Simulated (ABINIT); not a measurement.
# PbS (Pm-3m) in ABINIT: further runs

The runs below take PbS through equation of state, dielectric tensor, with LDA, PBEsol, PBE.

Program: ABINIT 10.8.3 (patched build). These are calculated values, not measurements. Logs are shortened: lines on timing, memory, paths and dates and some standing lists are left out, and cuts for length are marked. The log counts tension as positive stress, the text compression.

**1. The crystal as given**

The structure is cubic, space group Pm-3m (No. 221). Conventional cell: a = 3.654 Å, b = 3.654 Å, c = 3.654 Å, α = 90.00°, β = 90.00°, γ = 90.00°. Around Pb (site symmetry m-3m) lie 8 S at 3.16 Å. S (site symmetry m-3m) is surrounded by 8 Pb at 3.16 Å.

Measurements of this composition are mostly on another form, of space group No. 225.

**2. Equation of state, LDA**

Contents of run.abi:

```
# Datasets: one volume each
ndtset 7
getwfk -1
scalecart1 3*0.9795861087
scalecart2 3*0.9864848297
scalecart3 3*0.9932883884
scalecart4 3*1.0000000000
scalecart5 3*1.0066227096
scalecart6 3*1.0131594038
scalecart7 3*1.0196128224

# Pseudopotentials
pp_dirpath "./"
pseudos "Pb.LDA_PW-JTH.xml, S.LDA_PW-JTH.xml"

# Structure
acell 3.653659 3.653659 3.653659 Angstrom
rprim
     1.0000000000     0.0000000000     0.0000000000
     0.0000000000     1.0000000000     0.0000000000
     0.0000000000     0.0000000000     1.0000000000
ntypat 2
znucl 82 16
natom 2
typat 1 2
xred
     0.0000000000     0.0000000000     0.0000000000
     0.5000000000     0.5000000000     0.5000000000

# Plane-wave basis
ecut 22.0
pawecutdg 44.0

# k points
kptopt 1
ngkpt 7 7 7
nshiftk 1
shiftk 0.0 0.0 0.0

# Exchange and correlation
ixc 7

# Bands and occupations
nband 14
occopt 3
tsmear 0.05 eV

# SCF cycle
nstep 100
tolvrs 1.0e-9

# Output
iomode 3
prtwf 1
prtden 0
prteig 0
prtebands 0
enunit 1
```

Potentials or basis: JTH PAW LDA v2.0.

Launch:

```
$ abinit run.abi > log 2>&1
```

run.abo:

```text
.Version 10.8.3 of ABINIT
 DATASET    1 : space group Pm -3 m (#221); Bravais cP (primitive cubic)
================================================================================
 Values of the parameters that define the memory need for DATASET  1.
     intxc =       0    ionmov =       0      iscf =      17    lmnmax =      18
     lnmax =       6     mgfft =      30  mpssoang =       3    mqgrid =    3001
     natom =       2  nloc_mem =       2    nspden =       1   nspinor =       1
    nsppol =       1      nsym =      48    n1xccc =       1    ntypat =       2
    occopt =       3   xclevel =       1
       mpw =        1539          nfft =       27000          nkpt =          20
 PAW method is used; the additional fine FFT grid is defined by:
   mgfftf=        45    nfftf =     91125
================================================================================
================================================================================
[... 71 lines left out ...]
 DATASET    7 : space group Pm -3 m (#221); Bravais cP (primitive cubic)
================================================================================
 Values of the parameters that define the memory need for DATASET  7.
     intxc =       0    ionmov =       0      iscf =      17    lmnmax =      18
     lnmax =       6     mgfft =      30  mpssoang =       3    mqgrid =    3001
     natom =       2  nloc_mem =       2    nspden =       1   nspinor =       1
    nsppol =       1      nsym =      48    n1xccc =       1    ntypat =       2
    occopt =       3   xclevel =       1
       mpw =        1743          nfft =       27000          nkpt =          20
 PAW method is used; the additional fine FFT grid is defined by:
   mgfftf=        45    nfftf =     91125
================================================================================
================================================================================

--------------------------------------------------------------------------------
------------- Echo of variables that govern the present computation ------------
--------------------------------------------------------------------------------
 -outvars: echo values of preprocessed input variables --------
            acell      6.9044148675E+00  6.9044148675E+00  6.9044148675E+00 Bohr
              amu      2.07200000E+02  3.20660000E+01
             ecut      2.20000000E+01 Hartree
           enunit           1
           getwfk          -1
              ixc           7
           jdtset        1    2    3    4    5    6    7
         kptrlatt        7    0    0      0    7    0      0    0    7
          kptrlen1     4.73442823E+01
          kptrlen2     4.76777037E+01
          kptrlen3     4.80065258E+01
          kptrlen4     4.83309041E+01
          kptrlen5     4.86509856E+01
          kptrlen6     4.89669100E+01
          kptrlen7     4.92788095E+01
            natom           2
            nband          14
           ndtset           7
            ngfft          30      30      30
          ngfftdg          45      45      45
             nkpt          20
            nstep         100
             nsym          48
           ntypat           2
           occopt           3
        pawecutdg      4.40000000E+01 Hartree
           prtden           0
        prtebands           0
           prteig           0
            rprim1     9.7958610870E-01  0.0000000000E+00  0.0000000000E+00
                       0.0000000000E+00  9.7958610870E-01  0.0000000000E+00
                       0.0000000000E+00  0.0000000000E+00  9.7958610870E-01
            rprim2     9.8648482970E-01  0.0000000000E+00  0.0000000000E+00
                       0.0000000000E+00  9.8648482970E-01  0.0000000000E+00
                       0.0000000000E+00  0.0000000000E+00  9.8648482970E-01
            rprim3     9.9328838840E-01  0.0000000000E+00  0.0000000000E+00
                       0.0000000000E+00  9.9328838840E-01  0.0000000000E+00
                       0.0000000000E+00  0.0000000000E+00  9.9328838840E-01
            rprim4     1.0000000000E+00  0.0000000000E+00  0.0000000000E+00
                       0.0000000000E+00  1.0000000000E+00  0.0000000000E+00
                       0.0000000000E+00  0.0000000000E+00  1.0000000000E+00
            rprim5     1.0066227096E+00  0.0000000000E+00  0.0000000000E+00
                       0.0000000000E+00  1.0066227096E+00  0.0000000000E+00
                       0.0000000000E+00  0.0000000000E+00  1.0066227096E+00
            rprim6     1.0131594038E+00  0.0000000000E+00  0.0000000000E+00
                       0.0000000000E+00  1.0131594038E+00  0.0000000000E+00
                       0.0000000000E+00  0.0000000000E+00  1.0131594038E+00
            rprim7     1.0196128224E+00  0.0000000000E+00  0.0000000000E+00
                       0.0000000000E+00  1.0196128224E+00  0.0000000000E+00
                       0.0000000000E+00  0.0000000000E+00  1.0196128224E+00
          spgroup         221
           tolvrs      1.00000000E-09
           tsmear      1.83746611E-03 Hartree
            typat      1  2
           useylm           1
           xangst1     0.0000000000E+00  0.0000000000E+00  0.0000000000E+00
                       1.7895368012E+00  1.7895368012E+00  1.7895368012E+00
           xangst2     0.0000000000E+00  0.0000000000E+00  0.0000000000E+00
                       1.8021395882E+00  1.8021395882E+00  1.8021395882E+00
           xangst3     0.0000000000E+00  0.0000000000E+00  0.0000000000E+00
                       1.8145685299E+00  1.8145685299E+00  1.8145685299E+00
           xangst4     0.0000000000E+00  0.0000000000E+00  0.0000000000E+00
                       1.8268295000E+00  1.8268295000E+00  1.8268295000E+00
           xangst5     0.0000000000E+00  0.0000000000E+00  0.0000000000E+00
                       1.8389280613E+00  1.8389280613E+00  1.8389280613E+00
           xangst6     0.0000000000E+00  0.0000000000E+00  0.0000000000E+00
                       1.8508694871E+00  1.8508694871E+00  1.8508694871E+00
           xangst7     0.0000000000E+00  0.0000000000E+00  0.0000000000E+00
                       1.8626587825E+00  1.8626587825E+00  1.8626587825E+00
            xcart1     0.0000000000E+00  0.0000000000E+00  0.0000000000E+00
                       3.3817344464E+00  3.3817344464E+00  3.3817344464E+00
            xcart2     0.0000000000E+00  0.0000000000E+00  0.0000000000E+00
                       3.4055502624E+00  3.4055502624E+00  3.4055502624E+00
            xcart3     0.0000000000E+00  0.0000000000E+00  0.0000000000E+00
                       3.4290375583E+00  3.4290375583E+00  3.4290375583E+00
            xcart4     0.0000000000E+00  0.0000000000E+00  0.0000000000E+00
                       3.4522074337E+00  3.4522074337E+00  3.4522074337E+00
            xcart5     0.0000000000E+00  0.0000000000E+00  0.0000000000E+00
                       3.4750704010E+00  3.4750704010E+00  3.4750704010E+00
            xcart6     0.0000000000E+00  0.0000000000E+00  0.0000000000E+00
                       3.4976364254E+00  3.4976364254E+00  3.4976364254E+00
            xcart7     0.0000000000E+00  0.0000000000E+00  0.0000000000E+00
                       3.5199149650E+00  3.5199149650E+00  3.5199149650E+00
             xred      0.0000000000E+00  0.0000000000E+00  0.0000000000E+00
                       5.0000000000E-01  5.0000000000E-01  5.0000000000E-01
            znucl       82.00000   16.00000

================================================================================

 chkinp: Checking input parameters for consistency, jdtset=   1.

 chkinp: Checking input parameters for consistency, jdtset=   2.
[... 40 lines left out ...]
 getcut: wavevector=  0.0000  0.0000  0.0000  ngfft=  45  45  45
         ecut(hartree)=     44.000   => boxcut(ratio)=   2.17867

--- Pseudopotential description ------------------------------------------------
- pspini: atom type   1  psp file is ./Pb.LDA_PW-JTH.xml
 Pseudopotential format is: paw10
 basis_size (lnmax)=  6 (lmn_size= 18), orbitals=   0   0   1   1   2   2
 Spheres core radius: rc_sph= 2.40264019
 Shapefunction is BESSEL type: shapef(r,l)=aa(1,l)*jl(q(1,l)*r)+aa(2,l)*jl(q(2,l)*r)
 Radius for shape functions =  2.00872932
 Compensation charge density is not taken into account in XC energy/potential

- pspini: atom type   2  psp file is ./S.LDA_PW-JTH.xml
 Pseudopotential format is: paw10
 basis_size (lnmax)=  4 (lmn_size=  8), orbitals=   0   0   1   1
 Spheres core radius: rc_sph= 1.90380259
 Shapefunction is SIN type: shapef(r)=[sin(pi*r/rshp)/(pi*r/rshp)]**2
 Radius for shape functions =  1.40128485
 Compensation charge density is not taken into account in XC energy/potential

   4.97026020E+02                                ecore*ucvol(ha*bohr**3)
--------------------------------------------------------------------------------

================================================================================

--- !BeginCycle
iteration_state: {dtset: 1, }
solver: {iscf: 17, nstep: 100, nline: 4, wfoptalg: 10, }
tolerances: {tolvrs: 1.00E-09, }
...
[... 1222 lines left out ...]
-Cartesian components of stress tensor (GPa)         [Pressure= -7.4056E+00 GPa]
- sigma(1 1)=  7.40563672E+00  sigma(3 2)=  0.00000000E+00
- sigma(2 2)=  7.40563672E+00  sigma(3 1)=  0.00000000E+00
- sigma(3 3)=  7.40563672E+00  sigma(2 1)=  0.00000000E+00

== END DATASET(S) ==============================================================
================================================================================

 -outvars: echo values of variables after computation  --------
            acell      6.9044148675E+00  6.9044148675E+00  6.9044148675E+00 Bohr
           etotal1    -7.1789247401E+01
           etotal2    -7.1788629046E+01
           etotal3    -7.1787765479E+01
           etotal4    -7.1786693014E+01
           etotal5    -7.1785435273E+01
           etotal6    -7.1784008941E+01
           etotal7    -7.1782426704E+01
            fcart1    -0.0000000000E+00 -0.0000000000E+00 -0.0000000000E+00
                      -0.0000000000E+00 -0.0000000000E+00 -0.0000000000E+00
            fcart2    -0.0000000000E+00 -0.0000000000E+00 -0.0000000000E+00
                      -0.0000000000E+00 -0.0000000000E+00 -0.0000000000E+00
            fcart3    -0.0000000000E+00 -0.0000000000E+00 -0.0000000000E+00
                      -0.0000000000E+00 -0.0000000000E+00 -0.0000000000E+00
            fcart4    -0.0000000000E+00 -0.0000000000E+00 -0.0000000000E+00
                      -0.0000000000E+00 -0.0000000000E+00 -0.0000000000E+00
            fcart5    -0.0000000000E+00 -0.0000000000E+00 -0.0000000000E+00
                      -0.0000000000E+00 -0.0000000000E+00 -0.0000000000E+00
[... 38 lines left out ...]
                       0.0000000000E+00  0.0000000000E+00  0.0000000000E+00
           xangst1     0.0000000000E+00  0.0000000000E+00  0.0000000000E+00
                       1.7895368012E+00  1.7895368012E+00  1.7895368012E+00
           xangst2     0.0000000000E+00  0.0000000000E+00  0.0000000000E+00
                       1.8021395882E+00  1.8021395882E+00  1.8021395882E+00
           xangst3     0.0000000000E+00  0.0000000000E+00  0.0000000000E+00
                       1.8145685299E+00  1.8145685299E+00  1.8145685299E+00
           xangst4     0.0000000000E+00  0.0000000000E+00  0.0000000000E+00
                       1.8268295000E+00  1.8268295000E+00  1.8268295000E+00
           xangst5     0.0000000000E+00  0.0000000000E+00  0.0000000000E+00
                       1.8389280613E+00  1.8389280613E+00  1.8389280613E+00
           xangst6     0.0000000000E+00  0.0000000000E+00  0.0000000000E+00
                       1.8508694871E+00  1.8508694871E+00  1.8508694871E+00
           xangst7     0.0000000000E+00  0.0000000000E+00  0.0000000000E+00
                       1.8626587825E+00  1.8626587825E+00  1.8626587825E+00
             xred      0.0000000000E+00  0.0000000000E+00  0.0000000000E+00
                       5.0000000000E-01  5.0000000000E-01  5.0000000000E-01
 Calculation completed.
```

It took 62 s on 1 thread of Arm Neoverse V2, shared host; peak memory 0.13 GiB.

Results:

```
Equilibrium volume : 22.10 Å³/atom (rough: see the caveat)
Bulk modulus       : 65 GPa (rough)
```

Energy against volume, from the lowest point:
| volume (Å³/atom) | energy (meV/atom) |
| --- | --- |
| 22.924 | 0.00 |
| 23.411 | 8.41 |
| 23.899 | 20.16 |
| 24.387 | 34.75 |
| 24.874 | 51.87 |
| 25.362 | 71.27 |
| 25.850 | 92.80 |

Caveat: pressures at fixed basis lie under the slope of the energies; the minimum lies near or beyond the end of the volumes run.

**3. Equation of state, PBEsol**

Edit run.abi of step 2 so:

```diff
@@ -13,3 +13,3 @@
 pp_dirpath "./"
-pseudos "Pb.LDA_PW-JTH.xml, S.LDA_PW-JTH.xml"
+pseudos "Pb.GGA_PBE-JTH.xml, S.GGA_PBE-JTH.xml"
 
@@ -32,2 +32,3 @@
 pawecutdg 44.0
+pawxcdev 0
 
@@ -40,3 +41,3 @@
 # Exchange and correlation
-ixc 7
+ixc -116133
```

Potentials or basis: JTH PAW PBE v2.0.

Launch:

```
$ abinit run.abi > log 2>&1
```

Run time: 96 s. Hardware: 1 thread of Arm Neoverse V2, shared host; peak memory 0.15 GiB.

It converged, with:

```
Equilibrium volume : 22.82 Å³/atom (rough: see the caveat)
Bulk modulus       : 58 GPa (rough)
```

Energy against volume, from the lowest point:
```
volume (Å³/atom)  energy (meV/atom)
          22.924               0.00
          23.411               2.54
          23.899               8.54
          24.387              17.51
          24.874              29.18
          25.362              43.32
          25.850              59.78
```

Caveat: pressures at fixed basis lie under the slope of the energies; the minimum lies near or beyond the end of the volumes run; the PAW data sets were made with another functional, which shifts forces and pressure a little.

(Continued in part 2 of 2.)
